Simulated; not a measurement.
The system is KVF3.

```xyz
5
Lattice="4.1310 0.0000 0.0000 0.0000 4.1310 0.0000 0.0000 0.0000 4.1310" Properties=species:S:1:pos:R:3 pbc="T T T"
V     2.0655    2.0655    2.0655
K     0.0000    0.0000    0.0000
F     2.0655    0.0000    2.0655
F     0.0000    2.0655    2.0655
F     2.0655    2.0655    0.0000
```

- Program: an electronic-structure code
- Task: single point
- Functional: PBE
- Potentials or basis: built-in PAW
- Cutoff: 420 eV (not typed: the program's choice for these potentials)
- k mesh: 7 × 7 × 7
- Occupations: fermi-dirac, width 0.05 eV
- Spin: collinear spin, ferromagnetic start
- Starting moments: [2.0, 0.0, 0.0, 0.0, 0.0] μB

On this cell: pressure 2.8 GPa; largest force zero by symmetry; net moment 3.00 μB per cell; site moments V +2.21; K +0.00; F +0.03 μB; band gap on the k mesh 0.86 eV, indirect (least direct gap 1.26 eV).

The same run follows on a disturbed copy (atoms moved at random, drawn with an rms of 0.05 Å):

```xyz
5
Lattice="4.1310 0.0000 0.0000 0.0000 4.1310 0.0000 0.0000 0.0000 4.1310" Properties=species:S:1:pos:R:3 pbc="T T T"
V     2.0429    2.0929    2.0472
K    -0.0198    0.0086    0.0201
F     2.1270   -0.0332    2.0730
F    -0.0167    2.0695    2.0619
F     2.1021    2.1163    0.0120
```

Q: What does the disturbed cell give?

A: The energy moves by +6.9 meV/atom; pressure 3.0 GPa; largest force 0.710 eV/Å; net moment 3.00 μB per cell; site moments V +2.16; K +0.00; F +0.03 μB; band gap on the k mesh 0.84 eV, indirect (least direct gap 1.25 eV).

Forces on the atoms (eV/Å):
```
V    0.158 -0.598  0.350
K    0.020  0.016 -0.042
F   -0.122  0.676 -0.010
F    0.037 -0.018  0.003
F   -0.093 -0.076 -0.301
```

Stress tensor (GPa, compression positive):
```
 2.83  0.11 -0.05
 0.11  3.21  0.02
-0.05  0.02  2.91
```

Caveats: odd divisions of the mesh miss points on the zone boundary, where band edges often lie, so the gap on the mesh can be too wide.

A k mesh can miss the band edges.

Of two timed runs behind this (PBE single point; inputs of 5 atoms), the shorter needed 3.7 s of wall time and the longer 58 s, on 2 threads of Arm Neoverse V2. Launch command: `dft run input.yaml --threads 2 --pin off --max-ram 5120MiB --backend cpu --events-out ev --progress --plain --runs-dir out`. The hosts were shared with other jobs. The program was a development build.
